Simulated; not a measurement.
**AlAs under changes of volume**

One of the cells (22.675 Å³/atom); the others are scaled copies at fixed shape and fractional positions:

```
As Al
1.0
     0.00000    2.83040    2.83040
     2.83040    0.00000    2.83040
     2.83040    2.83040    0.00000
As Al
1 1
Direct
  0.75000 0.75000 0.75000
  0.00000 0.00000 0.00000
```

```yaml
Program: an electronic-structure code
Functional: revPBE0
Potentials_or_basis: built-in PAW
Cutoff: "420 eV (not typed: the program's choice for these potentials)"
k_mesh: 4 × 4 × 4
Occupations: fermi-dirac, width 0.05 eV
Spin: no spin polarisation
```

| volume (Å³/atom) | energy over the lowest point (meV/atom) | pressure (GPa) | gap on the mesh (eV) |
| --- | --- | --- | --- |
| 21.314 | ? | ? | ? |
| 21.768 | 24.88 | 5.7 | 2.75 |
| 22.221 | 11.55 | 3.8 | 2.79 |
| 22.675 | 3.42 | 2.0 | 2.82 |
| 23.128 | 0.00 | 0.4 | 2.85 |
| 23.582 | 0.80 | -1.0 | 2.88 |
| 24.035 | 5.42 | -2.3 | 2.91 |

Question: What does the run at 21.314 Å³/atom give?

Answer: Energy over the lowest point 43.91 meV/atom; pressure 7.8 GPa; gap on the mesh 2.71 eV.

Worked out: A Birch-Murnaghan fit of order 3 (a polynomial in V^(-2/3)) to the other rows has its minimum at 23.26 Å³/atom with B0 = V·E''(V) = 74 GPa and B' = 4.3. It gives 44.04 meV/atom at 21.314 Å³/atom, against the run's 43.91, and -dE/dV = 7.9 GPa, against 7.8. A straight line through the other rows of the gap, of slope 1.59 eV per unit of ln V, extrapolates to 2.72 eV, against the run's 2.71.

Energies are extrapolated to zero smearing.

Caveats: all runs use coarse meshes; the PAW data sets come from PBE, with cores solved anew for the run's functional, which leaves a small shift of forces and pressure; the thresholds are loose for stress.

A mesh can miss the band edges. Spin-orbit coupling on As is left out.

Time and hardware: 7 timed runs behind this (revPBE0 single point; inputs of 2 atoms) took 4.5 to 4.8 s of wall time each (median 4.7 s), on 2 threads of AMD EPYC 9R45 (Zen 5). Launch command: `dft run input.yaml --threads 2 --pin off --max-ram 5632MiB --backend cpu --events-out ev --progress --plain --runs-dir out`. The hosts were shared, so the times are rough. The program was a development build.
